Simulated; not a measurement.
InPd:

```
In Pd
1.0
     3.27188    0.00000    0.00000
     0.00000    3.27188    0.00000
     0.00000    0.00000    3.27188
In Pd
1 1
Direct
  0.00000 0.00000 0.00000
  0.50000 0.50000 0.50000
```

The cell comes from a database or a generator and needn't be the stable form of this composition.

| Item | Value |
| --- | --- |
| Program | unnamed code |
| Task | relaxation of cell and atoms |
| Functional | RPBE |
| Dispersion | D3(BJ) |
| Potentials or basis | built-in PAW |
| Cutoff | 420 eV (not typed: the program's choice for these potentials) |
| k mesh | 8 × 8 × 8 |
| Occupations | fermi-dirac, width 0.05 eV |
| Spin | no spin polarisation |

At the start: volume 17.51 Å³/atom.

Question: Where does the relaxation end?

Answer: It ends after 5 steps and the volume is 14.82 Å³/atom (-15.4 %); space group Pm-3m (No. 221, to 0.05 Å).

Step by step:
| step | energy change (eV) | largest force (eV/Å) | volume (Å³) |
| --- | --- | --- | --- |
| 1 | 0.0000 | 0.0000 | 35.03 |
| 2 | -0.5213 | 0.0000 | 30.15 |
| 3 | -0.5270 | 0.0000 | 29.44 |
| 4 | -0.5279 | 0.0000 | 29.64 |
| 5 | -0.5234 | 0.0000 | 29.64 |

Final structure:
```
CELL_PARAMETERS angstrom
3.09483 0.00000 0.00000
0.00000 3.09483 0.00000
0.00000 0.00000 3.09483
ATOMIC_POSITIONS crystal
In 0.00000 0.00000 0.00000
Pd 0.50000 0.50000 0.50000
```

Caveat: the volume moved by over 15 %; the plane-wave basis is chosen anew once the cell has moved, so the energies of steps on either side of that aren't comparable; pairwise dispersion overbinds metals, which lowers pressure and volume; the PAW data sets come from PBE, with cores solved anew for the run's functional, which leaves a small shift of forces and pressure.

Run time: a run of the RPBE+D3(BJ) cell relaxation behind this (2 atoms in its input) took 4.6 s of wall time on 2 threads of Arm Neoverse V1, with a peak memory of 0.32 GiB. The command was `dft run input.yaml --threads 2 --pin off --max-ram 5632MiB --backend cpu --events-out ev --progress --plain --runs-dir out`. The host was shared, so the time is rough. The program was a development build.
